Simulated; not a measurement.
# PtS (P4_2/mmc): notebook

Aim: see how the results for PtS move with the level of theory and the settings. Levels: PBEsol+D3(BJ), PBEsol+D4, revPBE, PBEsol. Tasks: relaxation of cell and atoms.

All numbers are computed with an electronic-structure code; they aren't measurements. Logs are shortened: lines on timing, memory, paths and dates and some standing lists are left out, and cuts for length are marked.

## 1. The structure

Symmetry: P4_2/mmc, No. 131, tetragonal system. The conventional cell has a = 3.494 Å, b = 3.494 Å, c = 6.116 Å, α = 90.00°, β = 90.00°, γ = 90.00°. Around Pt (site symmetry mmm) lie 4 S at 2.32 Å. Around S (site symmetry -4m2) lie 4 Pt at 2.32 Å.

The cell comes from a database or a generator and needn't be the stable form of this composition.

## 2. Relaxation of cell and atoms, PBEsol+D3(BJ)

The input, input.yaml:

```yaml
crystal:
  lattice:
    - [3.49446173, 0.0, 0.0]
    - [0.0, 3.49446173, 0.0]
    - [0.0, 0.0, 6.11629389]
  atoms:
    - { symbol: Pt, position: [0.0, 0.5, 0.0] }
    - { symbol: Pt, position: [0.5, 0.0, 0.5] }
    - { symbol: S, position: [0.0, 0.0, 0.25] }
    - { symbol: S, position: [0.0, 0.0, 0.75] }
hamiltonian:
  xc: pbesol
  pseudopotentials: { kind: paw }
  dispersion: d3bj
kpoints:
  mp_grid: { grid: [8, 8, 5] }
scf:
  occupations: { method: fermi_dirac, width: 0.05 }
output:
  forces: true
  stress: true
  eigenvalues: true
  write_density: true
  write_potential: true
  elf: true
  volumetric_format: npy
relax:
  f_tol: 0.01
  max_steps: 40
  cell: { stress_tol: 0.05 }
```

Potentials or basis: built-in PAW.

The run is started by

```bash
$ dft run input.yaml --threads 2 --pin off --max-ram 5632MiB --backend cpu --events-out ev --progress --plain --runs-dir out
```

Standard output:

```text
Warning: RAYON_NUM_THREADS=2 ignored (pool sized by the plan → 2); use --threads N
Engine: dft, x86_64-unknown-linux-gnu
Pseudopotentials: kind: paw
Pseudopotential: Pt, paw, valence charge 18, recommended cutoff 420 eV (normal), Pt.paw
Pseudopotential: S, paw, valence charge 6, recommended cutoff 420 eV (normal), S.paw
Functional definition: PBEsol
  exchange = pbesol_x
  correlation = pbesol_c
Crystal: 4 atoms, lattice volume = 74.688 Å³
Basis set: ecut = 420 eV, 1449 PW (Γ), exchange–correlation on 48×48×90 points (8 copies of the dense FFT grid, shifted against one another)
Bands: 29, of which v1, the nominal top of the filled ones, is band 24 counted from 1 (23 counted from 0)
Symmetry: 16 space group operations
Space group: P42/mmc (ITA 131), of the structure as read, at distance tolerance 4.2e-5 Å
k-points: 45 of 320
Non-local potential: Pt, projectors of the file, l = 0: 3, l = 1: 2, l = 2: 2, l = 3: 1
Non-local potential: S, projectors of the file, l = 0: 2, l = 1: 2, l = 2: 2
PAW form: soft (Blöchl's): semilocal exchange-correlation on the pseudo side does not see the compensation charge
PAW frozen core: Pt, regenerated for the run's functional, and the local potential with it (the file was generated under x = pbe(κ = 0.804, μ = 0.2195149727645171), c = pbe(β = 0.06672455060314922))
PAW frozen core: S, regenerated for the run's functional, and the local potential with it (the file was generated under x = pbe(κ = 0.804, μ = 0.2195149727645171), c = pbe(β = 0.06672455060314922))
PAW one-centre angular grid: Pt, 590 points (default); XC on 64 Gauss nodes
PAW one-centre angular grid: S, 110 points (default); XC on 64 Gauss nodes
Initial density: superposition of atomic densities (neutral atoms: chi_scale 0, normalization atom), corrected by the library's trained network
Initial wavefunctions: pseudopotential atomic-orbital guess
Functional: x = pbesol(κ = 0.804, μ = 0.12345679012345678), c = pbesol(β = 0.046)
SCF iter   1: F=—  HF=-26540.908510 eV  |F-HF|=—  |Δ(HF+E_count)|=         —  Δρ=6.12e-3  dr2=3.15e-2  ethr=1.77e-3  ⟨swp⟩=5.8  Hψ=5552  notcnv=0
preconditioner: auto → none  [insulator: Δε(μ)=0.461 eV  Ē_g=8.763 eV  σ=0.050 eV  W_gap=0.97  n_scr=16 (ndim 8)  ℏωp=24.3 eV  f_vac=0.014  D(μ)=0.01/eV (n_scr^D=0)  ε∞_Penn≈8.7]
SCF iter   2: F=—  HF=-26540.900875 eV  |F-HF|=—  |Δ(HF+E_count)|=   7.64e-3  Δρ=2.32e-3  dr2=2.76e-3  ethr=6.55e-5  ⟨swp⟩=2.1  Hψ=2551  notcnv=0  defer=20
SCF iter   3: F=—  HF=-26540.901076 eV  |F-HF|=—  |Δ(HF+E_count)|=   2.01e-4  Δρ=1.32e-3  dr2=1.51e-3  ethr=5.76e-6  ⟨swp⟩=2.2  Hψ=2078  notcnv=0  defer=20
SCF iter   4: F=—  HF=-26540.900855 eV  |F-HF|=—  |Δ(HF+E_count)|=   2.21e-4  Δρ=5.41e-4  dr2=1.07e-4  ethr=3.14e-6  ⟨swp⟩=2.0  Hψ=1888  notcnv=0  defer=20
SCF iter   5: F=—  HF=-26540.900895 eV  |F-HF|=—  |Δ(HF+E_count)|=   3.99e-5  Δρ=9.19e-5  dr2=2.62e-6  ethr=2.23e-7  ⟨swp⟩=2.8  Hψ=2497  notcnv=0  defer=20
SCF iter   6: F=—  HF=-26540.900975 eV  |F-HF|=—  |Δ(HF+E_count)|=   8.01e-5  Δρ=1.23e-5  dr2=4.38e-8  ethr=2.08e-10  ⟨swp⟩=8.6  Hψ=9004  notcnv=0
SCF iter   7: F=-26540.900975 eV  HF=-26540.900975 eV  |F-HF|=7.93e-10  |Δ(HF+E_count)|=   1.03e-7  Δρ=1.13e-6  dr2=3.70e-10  ethr=9.12e-11  ⟨swp⟩=5.2  Hψ=7369  notcnv=0
SCF 1 converged in 7 iterations: F = -26540.900975 eV  dr2 = 3.70e-10
relax step   1: F+E_penalty+E_count = -26540.90097504 eV  Δ(F+E_penalty+E_count) = +0.000e0 eV  max|allowed force component| = 2.355e-28 eV/Å  Δτ_max = 0.0000 Å  P = -6.590 GPa  Ω = 74.688 Å³  (7 SCF iters, dr2 threshold 1.00e-7 eV, accepted)
Crystal: 4 atoms, lattice volume = 70.888 Å³
Basis set: ecut = 420 eV, 1377 PW (Γ), exchange–correlation on 48×48×90 points (8 copies of the dense FFT grid, shifted against one another)
Initial density: handed on by an earlier stage of this run
Initial wavefunctions: those handed on with the density
iter 1 solved again at ethr=4.73e-5 eV; its pass at ethr=3.10e-3 eV (dr2=2.27e-2 eV) is discarded
SCF iter   1: F=—  HF=-26540.975274 eV  |F-HF|=—  |Δ(HF+E_count)|=         —  Δρ=5.39e-3  dr2=2.40e-2  ethr=4.73e-5  ⟨swp⟩=1.0  Hψ=6399  notcnv=0
preconditioner: auto → none  [insulator: Δε(μ)=0.580 eV  Ē_g=9.124 eV  σ=0.050 eV  W_gap=0.99  n_scr=16 (ndim 8)  ℏωp=24.9 eV  f_vac=0.003  D(μ)=0.00/eV (n_scr^D=0)  ε∞_Penn≈8.5]
SCF iter   2: F=—  HF=-26540.970221 eV  |F-HF|=—  |Δ(HF+E_count)|=   5.05e-3  Δρ=1.96e-3  dr2=1.74e-3  ethr=4.73e-5  ⟨swp⟩=2.0  Hψ=1988  notcnv=0
SCF iter   3: F=—  HF=-26540.969953 eV  |F-HF|=—  |Δ(HF+E_count)|=   2.69e-4  Δρ=4.83e-4  dr2=7.57e-5  ethr=3.62e-6  ⟨swp⟩=2.1  Hψ=1924  notcnv=0
SCF iter   4: F=—  HF=-26540.970034 eV  |F-HF|=—  |Δ(HF+E_count)|=   8.11e-5  Δρ=7.00e-5  dr2=1.84e-6  ethr=1.58e-7  ⟨swp⟩=2.6  Hψ=2162  notcnv=0
iter 5 did not close the SCF: its close was put off for the readings that it lacked (scf_convergence_deferred on its scf_iter line)
SCF iter   5: F=-26540.970034 eV  HF=-26540.970034 eV  |F-HF|=1.41e-8  |Δ(HF+E_count)|=   6.20e-7  Δρ=1.15e-5  dr2=3.24e-8  ethr=3.82e-9  ⟨swp⟩=2.2  Hψ=2125  notcnv=0
SCF iter   6: F=-26540.970034 eV  HF=-26540.970034 eV  |F-HF|=1.53e-10  |Δ(HF+E_count)|=   1.96e-8  Δρ=1.04e-6  dr2=4.61e-10  ethr=6.75e-11  ⟨swp⟩=5.3  Hψ=7632  notcnv=0
SCF 2 converged in 6 iterations: F = -26540.970034 eV  dr2 = 4.61e-10
relax step   2: F+E_penalty+E_count = -26540.97003445 eV  Δ(F+E_penalty+E_count) = -6.906e-2 eV  max|allowed force component| = 5.551e-17 eV/Å  Δτ_max = 0.0000 Å  P = +0.852 GPa  Ω = 70.888 Å³  energy of the carried Pulay correction = +9.531e-4 eV  (6 SCF iters, dr2 threshold 4.00e-7 eV, accepted)
Crystal: 4 atoms, lattice volume = 71.370 Å³
iter 1 solved again at ethr=9.65e-7 eV; its pass at ethr=3.10e-3 eV (dr2=4.63e-4 eV) is discarded
SCF iter   1: F=—  HF=-26540.971252 eV  |F-HF|=—  |Δ(HF+E_count)|=         —  Δρ=8.07e-4  dr2=5.08e-4  ethr=9.65e-7  ⟨swp⟩=3.0  Hψ=6415  notcnv=0
preconditioner: auto → none  [insulator: Δε(μ)=0.591 eV  Ē_g=9.095 eV  σ=0.050 eV  W_gap=0.99  n_scr=16 (ndim 8)  ℏωp=24.9 eV  f_vac=0.005  D(μ)=0.00/eV (n_scr^D=0)  ε∞_Penn≈8.5]
SCF iter   2: F=—  HF=-26540.971153 eV  |F-HF|=—  |Δ(HF+E_count)|=   9.94e-5  Δρ=3.03e-4  dr2=3.41e-5  ethr=9.65e-7  ⟨swp⟩=2.0  Hψ=1876  notcnv=0
SCF iter   3: F=—  HF=-26540.971222 eV  |F-HF|=—  |Δ(HF+E_count)|=   6.89e-5  Δρ=8.55e-5  dr2=2.38e-6  ethr=7.10e-8  ⟨swp⟩=2.3  Hψ=1956  notcnv=0
iter 4 did not close the SCF: its close was put off for the readings that it lacked (scf_convergence_deferred on its scf_iter line)
SCF iter   4: F=-26540.971222 eV  HF=-26540.971222 eV  |F-HF|=6.46e-9  |Δ(HF+E_count)|=   3.48e-7  Δρ=1.27e-5  dr2=5.69e-8  ethr=4.95e-9  ⟨swp⟩=2.1  Hψ=1898  notcnv=0
iter 5 did not close the SCF: its close was put off for the readings that it lacked (scf_convergence_deferred on its scf_iter line)
SCF iter   5: F=-26540.971222 eV  HF=-26540.971222 eV  |F-HF|=9.46e-11  |Δ(HF+E_count)|=   1.48e-8  Δρ=1.70e-6  dr2=8.07e-10  ethr=1.19e-10  ⟨swp⟩=2.8  Hψ=2554  notcnv=0
SCF iter   6: F=-26540.971222 eV  HF=-26540.971222 eV  |F-HF|=1.09e-11  |Δ(HF+E_count)|=  3.06e-10  Δρ=1.86e-7  dr2=1.32e-11  ethr=1.68e-12  ⟨swp⟩=4.7  Hψ=6785  notcnv=0
SCF 3 converged in 6 iterations: F = -26540.971222 eV  dr2 = 1.32e-11
relax step   3: F+E_penalty+E_count = -26540.97122213 eV  Δ(F+E_penalty+E_count) = -1.188e-3 eV  max|allowed force component| = 9.664e-30 eV/Å  Δτ_max = 0.0000 Å  P = -0.077 GPa  Ω = 71.370 Å³  energy of the carried Pulay correction = +8.386e-4 eV  (6 SCF iters, dr2 threshold 4.00e-7 eV, accepted)
Crystal: 4 atoms, lattice volume = 71.333 Å³
iter 1 solved again at ethr=4.71e-9 eV; its pass at ethr=3.10e-3 eV (dr2=2.26e-6 eV) is discarded
SCF iter   1: F=—  HF=-26540.971176 eV  |F-HF|=—  |Δ(HF+E_count)|=         —  Δρ=5.62e-5  dr2=2.64e-6  ethr=4.71e-9  ⟨swp⟩=2.8  Hψ=6155  notcnv=0
preconditioner: auto → none  [insulator: Δε(μ)=0.591 eV  Ē_g=9.097 eV  σ=0.050 eV  W_gap=0.99  n_scr=16 (ndim 8)  ℏωp=24.9 eV  f_vac=0.005  D(μ)=0.00/eV (n_scr^D=0)  ε∞_Penn≈8.5]
SCF iter   2: F=—  HF=-26540.971240 eV  |F-HF|=—  |Δ(HF+E_count)|=   6.37e-5  Δρ=2.06e-5  dr2=1.82e-7  ethr=4.71e-9  ⟨swp⟩=2.0  Hψ=1899  notcnv=0
iter 3 did not close the SCF: its close was put off for the readings that it lacked (scf_convergence_deferred on its scf_iter line)
SCF iter   3: F=-26540.971240 eV  HF=-26540.971240 eV  |F-HF|=2.34e-9  |Δ(HF+E_count)|=   2.50e-8  Δρ=5.48e-6  dr2=1.06e-8  ethr=3.80e-10  ⟨swp⟩=2.1  Hψ=1950  notcnv=0
iter 4 did not close the SCF: its close was put off for the readings that it lacked (scf_convergence_deferred on its scf_iter line)
SCF iter   4: F=-26540.971240 eV  HF=-26540.971240 eV  |F-HF|=5.09e-11  |Δ(HF+E_count)|=  9.79e-10  Δρ=8.94e-7  dr2=2.58e-10  ethr=2.21e-11  ⟨swp⟩=2.3  Hψ=1946  notcnv=0
iter 5 did not close the SCF: its close was put off for the readings that it lacked (scf_convergence_deferred on its scf_iter line)
SCF iter   5: F=-26540.971240 eV  HF=-26540.971240 eV  |F-HF|=1.46e-11  |Δ(HF+E_count)|=  1.16e-10  Δρ=1.25e-7  dr2=4.34e-12  ethr=1.00e-12  ⟨swp⟩=2.1  Hψ=2349  notcnv=0
SCF iter   6: F=-26540.971240 eV  HF=-26540.971240 eV  |F-HF|=3.64e-12  |Δ(HF+E_count)|=    0.00e0  Δρ=1.21e-8  dr2=6.52e-14  ethr=1.00e-12  ⟨swp⟩=4.0  Hψ=5411  notcnv=0
SCF 4 converged in 6 iterations: F = -26540.971240 eV  dr2 = 6.52e-14
relax step   4: F+E_penalty+E_count = -26540.97123989 eV  Δ(F+E_penalty+E_count) = -1.776e-5 eV  max|allowed force component| = 9.269e-30 eV/Å  Δτ_max = 0.0000 Å  P = -0.001 GPa  Ω = 71.333 Å³  energy of the carried Pulay correction = +8.477e-4 eV  (6 SCF iters, accepted)
Initial wavefunctions: pseudopotential atomic-orbital guess (no wavefunctions were taken with the density)
iter 1 solved again at ethr=1.61e-7 eV; its pass at ethr=3.10e-3 eV (dr2=7.74e-5 eV) is discarded
SCF iter   1: F=—  HF=-26540.970290 eV  |F-HF|=—  |Δ(HF+E_count)|=         —  Δρ=9.53e-5  dr2=1.04e-6  ethr=1.61e-7  ⟨swp⟩=3.0  Hψ=8997  notcnv=0
SCF iter   2: F=—  HF=-26540.970359 eV  |F-HF|=—  |Δ(HF+E_count)|=   6.96e-5  Δρ=4.32e-5  dr2=1.86e-7  ethr=2.16e-9  ⟨swp⟩=2.3  Hψ=2196  notcnv=0
SCF iter   3: F=—  HF=-26540.970359 eV  |F-HF|=—  |Δ(HF+E_count)|=   8.43e-8  Δρ=5.59e-6  dr2=6.11e-9  ethr=3.88e-10  ⟨swp⟩=2.9  Hψ=2214  notcnv=0
SCF iter   4: F=—  HF=-26540.970359 eV  |F-HF|=—  |Δ(HF+E_count)|=   2.62e-9  Δρ=1.19e-6  dr2=1.78e-10  ethr=1.27e-11  ⟨swp⟩=2.0  Hψ=2357  notcnv=0
iter 5 did not close the SCF: its close was put off for the readings that it lacked (scf_convergence_deferred on its scf_iter line)
SCF iter   5: F=-26540.970359 eV  HF=-26540.970359 eV  |F-HF|=1.46e-11  |Δ(HF+E_count)|=  2.29e-10  Δρ=1.28e-7  dr2=4.04e-12  ethr=1.00e-12  ⟨swp⟩=1.0  Hψ=1305  notcnv=0
SCF iter   6: F=-26540.970359 eV  HF=-26540.970359 eV  |F-HF|=2.18e-11  |Δ(HF+E_count)|=  2.18e-11  Δρ=1.69e-8  dr2=8.00e-14  ethr=1.00e-12  ⟨swp⟩=4.0  Hψ=5616  notcnv=0
SCF 5 converged in 6 iterations: F = -26540.970359 eV  dr2 = 8.00e-14
relax step   5: F+E_penalty+E_count = -26540.97035934 eV  Δ(F+E_penalty+E_count) = +8.806e-4 eV  max|allowed force component| = 1.527e-16 eV/Å  Δτ_max = 0.0000 Å  P = +0.003 GPa  Ω = 71.333 Å³  stress off target by 5.06e-3 GPa  SCF on the basis re-selected at this cell (its energy is not comparable with the rows above)  (6 SCF iters)
basis re-selected at this cell: Δ(F+E_penalty+E_count) = +8.806e-4 eV, ΔP = +0.004 GPa vs the last step (what re-selecting the basis moved, of the pressure what is left beyond the Pulay correction that the steps carried, after the strain that the cell walked since its last selection, with what the two solves' SCF thresholds leave and, on support functions, any second-order correction that the steps lacked; it is no measure of the basis error at this ecutwfc). This SCF's stress stands 5.06e-3 GPa from its target on what of the cell is left free (relax.cell.stress_tol is 5.00e-2 GPa) and its largest allowed force component is 1.53e-16 eV/Å (relax.f_tol is 1.00e-2 eV/Å): within both
SCF converged after 6 iterations
Free energy (F): -26540.970359 eV
Harris-Foulkes:  -26540.970359 eV  (|F-HF|=2.18e-11)
Internal energy: -26540.970312 eV  (E = F + TS)
E sigma→0 (E₀):  -26540.970336 eV
Entropy (-TS):   -0.000047 eV (-0.012 meV/atom)
Fermi energy:    13.361197 eV
--- Per-component energies (eV) ---
  E_band       = -559.794460
  E_kinetic    = 1498.491412
  E_local      = -4750.028806  (includes V_loc(G=0)·N_el)
  E_nonlocal   = 461.925100
  E_hartree    = 1803.504166
  E_xc         = -715.303636
  E_vxc        = -782.770758  (∫ρ·V_xc dr)
  E_paw        = -19802.195149  (= ΣΔE_a)
  E_vpaw       = -594.420117  (= ΣTr[D̂ρ^β])
  E_aug_tail   = 0.000371  (compensation charges beyond the density's cutoff)
  E_ewald      = -5036.335668
  E_disp       = -1.725964  (pairwise vdW)
  E_core_change = 0.697861  (= ΣΔE_core)
  E_smearing   = -0.000047  (= −TS)
  E_closure    = 0.000000  (closes the sum)
  Σ components = -26540.970359   (vs F -26540.970359, Δ=0.00e0)
--- Forces (eV/Å), atoms counted from 1 ---
  atom   1  Pt    -0.00000000     0.00000000     0.00000000
  atom   2  Pt    -0.00000000     0.00000000     0.00000000
  atom   3  S      0.00000000     0.00000000    -0.00000000
  atom   4  S      0.00000000     0.00000000     0.00000000
  max |Σ_I F_I| component: 1.67e-16 eV/Å
--- Stress (GPa, compression-positive) ---
        0.002049       0.000000       0.000000
        0.000000       0.002049       0.000000
        0.000000       0.000000       0.005060
  P = ⅓ Tr σ = 0.0031 GPa (0.031 kbar)
--- Band table (eV; the first three rows and the last of 45) ---
  k-point 0: bands = ["-85.3114", "-85.3112", "-39.8363", "-39.8363", "-39.7564", "-39.7444", "-38.9813", "-38.9813", "-2.7150", "-0.3934", "3.7841", "6.4648", "6.4648", "8.4016", "9.3898", "9.8252", "10.2533", "10.2533", "10.6739", "10.6739", "10.7566", "10.9114", "11.0777", "11.4292", "16.6365", "16.6365", "16.9139", "18.1076", "19.8720"]
  k-point 1: bands = ["-85.3114", "-85.3112", "-39.8364", "-39.8364", "-39.7553", "-39.7456", "-38.9813", "-38.9813", "-2.5675", "-0.7652", "4.3553", "6.4892", "6.4892", "8.0960", "9.4783", "9.6848", "9.6848", "9.7120", "10.7858", "10.7894", "11.0455", "11.1765", "11.4773", "11.4773", "15.9356", "15.9356", "17.4289", "18.3731", "19.8188"]
  k-point 2: bands = ["-85.3113", "-85.3113", "-39.8364", "-39.8364", "-39.7523", "-39.7486", "-38.9813", "-38.9813", "-2.1394", "-1.4863", "5.6356", "6.5313", "6.5313", "7.0560", "9.2767", "9.2767", "9.6583", "9.6858", "10.6015", "10.7500", "10.8637", "10.9628", "12.4870", "12.4870", "14.7825", "14.7825", "18.4700", "18.9153", "19.6047"]
  k-point 44: bands = ["-85.3106", "-85.3106", "-39.8633", "-39.8613", "-39.7459", "-39.7459", "-38.9973", "-38.9963", "-0.7903", "-0.6971", "6.1672", "6.1672", "6.8658", "7.1541", "7.2521", "7.2521", "9.6808", "10.1522", "10.5497", "10.5497", "11.6550", "11.6550", "12.8357", "12.8357", "14.4267", "15.4033", "15.5517", "16.8462", "18.9779"]
--- Relaxed structure (4 steps of the walk, 4 accepted, 1 SCFs on fresh bases) ---
  F+E_penalty+E_count = -26540.97035934 eV   max|allowed force component| = 1.527e-16 eV/Å   (the final SCF, on the basis selected at the relaxed cell)
  cell:  # Å, volume = 71.3333 Å³
    - [3.4285473541198175, -7.990509480049395e-35, 0.0]
    - [-7.990509480049395e-35, 3.4285473541198175, 0.0]
    - [0.0, 0.0, 6.068366677951132]
  atoms:
    - { symbol: Pt, position: [-2.221908804836553e-34, 0.5, 4.723276821776224e-35] }
    - { symbol: Pt, position: [0.5, -2.8418042728848787e-35, 0.5] }
    - { symbol: S, position: [1.0849179854294875e-34, 2.755688991888367e-35, 0.25] }
    - { symbol: S, position: [1.0849179854294875e-34, 2.755688991888367e-35, 0.7499999999999998] }
```

It took 26 s on 2 threads of Intel Xeon at 2.50GHz (Skylake/Cascade Lake), shared host; peak memory 0.43 GiB.

Results:

| Quantity | Value |
| --- | --- |
| Free energy | -26540.9704 eV |
| Relaxed volume | 17.83 Å³/atom |
| Relaxed cell | a = 3.429 Å, b = 3.429 Å, c = 6.068 Å, α = 90.00°, β = 90.00°, γ = 90.00° |
| Space group after relaxing (to 0.05 Å) | P4_2/mmc (No. 131) |
| Energy gained by relaxing | 17.3 meV/atom |
| Ionic steps | 5 |
| Pressure after relaxing | 0.0 GPa |
| Band gap on the k mesh | 0.59 eV, direct |

The path:
| step | energy change (eV) | largest force (eV/Å) | volume (Å³) |
| --- | --- | --- | --- |
| 1 | 0.0000 | 0.0000 | 74.69 |
| 2 | -0.0691 | 0.0000 | 70.89 |
| 3 | -0.0702 | 0.0000 | 71.37 |
| 4 | -0.0703 | 0.0000 | 71.33 |
| 5 | -0.0694 | 0.0000 | 71.33 |

Final structure:
```
Pt S
1.0
     3.42855    0.00000    0.00000
     0.00000    3.42855    0.00000
     0.00000    0.00000    6.06837
Pt S
2 2
Cartesian
  0.0000 1.7143 0.0000
  1.7143 0.0000 3.0342
  0.0000 0.0000 1.5171
  0.0000 0.0000 4.5513
```

Caveat: odd divisions of the mesh miss points on the zone boundary, where band edges often lie, so the gap on the mesh can be too wide; the plane-wave basis is chosen anew once the cell has moved, so the energies of steps on either side of that aren't comparable; spin-orbit coupling is left out, which moves the levels of the heavy elements; the PAW data sets come from PBE, with cores solved anew for the run's functional, which leaves a small shift of forces and pressure.

## 3. Relaxation of cell and atoms, PBEsol+D4

input.yaml: that of step 2 with these lines changed.

```diff
@@ -13,3 +13,3 @@
   pseudopotentials: { kind: paw }
-  dispersion: d3bj
+  dispersion: d4
 kpoints:
@@ -22,6 +22,2 @@
   eigenvalues: true
-  write_density: true
-  write_potential: true
-  elf: true
-  volumetric_format: npy
 relax:
```

Potentials or basis: built-in PAW.

The run is started by

```bash
$ dft run input.yaml --threads 2 --pin off --max-ram 5632MiB --backend cpu --events-out ev --progress --plain --runs-dir out
```

It took 21 s on 2 threads of Intel Xeon at 2.50GHz (Skylake/Cascade Lake), shared host; peak memory 0.42 GiB.

Results (log left out):

```
Free energy                            : -26540.4340 eV
Relaxed volume                         : 18.02 Å³/atom
Relaxed cell                           : a = 3.447 Å, b = 3.447 Å, c = 6.066 Å, α = 90.00°, β = 90.00°, γ = 90.00°
Space group after relaxing (to 0.05 Å) : P4_2/mmc (No. 131)
Energy gained by relaxing              : 10.9 meV/atom
Ionic steps                            : 4
Pressure after relaxing                : 0.0 GPa
Band gap on the k mesh                 : 0.57 eV, direct
```

Step by step:
```tsv
step	energy change (eV)	largest force (eV/Å)	volume (Å³)
1	0.0000	0.0000	74.69
2	-0.0436	0.0000	71.71
3	-0.0443	0.0000	72.08
4	-0.0436	0.0000	72.08
```

Final structure:
```xyz
4
Lattice="3.4470 0.0000 0.0000 0.0000 3.4470 0.0000 0.0000 0.0000 6.0660" Properties=species:S:1:pos:R:3 pbc="T T T"
Pt    0.0000    1.7235    0.0000
Pt    1.7235    0.0000    3.0330
S     0.0000    0.0000    1.5165
S     0.0000    0.0000    4.5495
```

Levels at points of the mesh, in eV from the valence-band top:
```
             k point  band 20  band 21  band 22  band 23  band 24  band 25  band 26  band 27  band 28  band 29
  (0.00, 0.00, 0.00)    -2.29    -2.23    -2.03    -1.91    -1.52     3.60     3.60     3.84     5.10     6.88
 (0.00, -0.50, 0.00)    -2.37    -2.22    -0.98    -0.47    -0.32     1.15     2.74     2.92     5.05     7.42
(-0.50, -0.50, 0.00)    -2.40    -2.40    -2.01     0.00     0.00     0.57     1.08     4.46     5.80     5.93
```

Caveat: odd divisions of the mesh miss points on the zone boundary, where band edges often lie, so the gap on the mesh can be too wide; the plane-wave basis is chosen anew once the cell has moved, so the energies of steps on either side of that aren't comparable; spin-orbit coupling is left out, which moves the levels of the heavy elements; the PAW data sets come from PBE, with cores solved anew for the run's functional, which leaves a small shift of forces and pressure.

(Part 1 of 3 ends here.)
